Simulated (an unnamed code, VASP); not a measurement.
MgTe in VASP and in the unnamed code

File INCAR:

```
PREC = Accurate ; ENCUT = 520
EDIFF = 1E-7 ; ISMEAR = -1
SIGMA = 0.05 ; LREAL = False
LASPH = True ; NELM = 100
ALGO = Normal ; ISIF = 2
LWAVE = False ; LCHARG = False
GGA = PE ; NBANDS = 16
```

The input KPOINTS:

```
Automatic mesh
0
Gamma
  7 7 4
```

The input POSCAR:

```
MgTe
1.0
    4.2422042668      0.0000000000      0.0000000000
   -2.1211021334      3.6738566631      0.0000000000
    0.0000000000      0.0000000000      6.9075575533
Te Mg
2 2
Direct
    0.6666666667      0.3333333333      0.7500000000
    0.3333333333      0.6666666667      0.2500000000
    0.0000000000      0.0000000000      0.0000000000
    0.0000000000      0.0000000000      0.5000000000
```

File input.yaml:

```yaml
crystal:
  lattice:
    - [4.2422042668, 0.0, 0.0]
    - [-2.1211021334, 3.6738566631, 0.0]
    - [0.0, 0.0, 6.9075575533]
  atoms:
    - { symbol: Te, position: [0.6666666667, 0.3333333333, 0.75] }
    - { symbol: Te, position: [0.3333333333, 0.6666666667, 0.25] }
    - { symbol: Mg, position: [0.0, 0.0, 0.0] }
    - { symbol: Mg, position: [0.0, 0.0, 0.5] }
hamiltonian:
  xc: pbe
  pseudopotentials: { kind: paw }
kpoints:
  mp_grid: { grid: [7, 7, 4] }
scf:
  occupations: { method: fermi_dirac, width: 0.05 }
output:
  forces: true
  stress: true
  eigenvalues: true
  write_density: true
  write_potential: true
  elf: true
  volumetric_format: npy
```

Change from the starting cell: volume scaled by 1.02.

Alike in both runs: task single point; functional PBE; k mesh 7 × 7 × 4; occupations fermi-dirac, width 0.05 eV; no spin polarisation.

|  | VASP | unnamed code |
| --- | --- | --- |
| version | VASP 6.6.1 | unnamed code |
| potentials or method | VASP PAW PBE potentials, release 64 (Te, Mg) | unnamed-code PAW |
| plane-wave cutoff (eV) | 520 | 420 |
| valence electrons in the cell | 16 | 52 |

|  | VASP | unnamed code | unnamed code less VASP |
| --- | --- | --- | --- |
| gap on the k mesh at the Fermi level (eV) | 1.04 | 1.06 | +0.024 |
| least direct gap on the mesh (eV) | 1.74 | 1.75 | +0.014 |
| pressure (GPa) | -0.4 | -0.4 | +0.06 |
| largest component of the traceless stress (GPa) | 0.11 | 0.08 | -0.026 |

With one functional, cell and mesh, what is left measures potentials, basis and numerics. The two sets of potentials don't hold the same shells in valence.

Caveats: spin-orbit coupling is left out, which moves the levels of the heavy elements; an odd mesh through Γ misses points on the zone boundary, where band edges often lie (VASP); odd divisions of the mesh miss points on the zone boundary, where band edges often lie, so the gap on the mesh can be too wide (unnamed code).

How long it took:

|  | VASP | unnamed code |
| --- | --- | --- |
| wall time | not given | 2.3 s |
| run on | 1 core | 2 threads |
| processor | Intel Xeon Platinum 8488C (Sapphire Rapids) | AMD EPYC 7B13 (Zen 3) |
| launch command | `mpirun -np 1 vasp_std > vasp.out` | `dft run input.yaml --threads 2 --pin off --max-ram 5120MiB --backend cpu --events-out ev --progress --plain --runs-dir out` |

Each time is that of a single run on a host shared with other jobs, which can slow it. A time includes anything else that the run computed. The unnamed code was a development build.
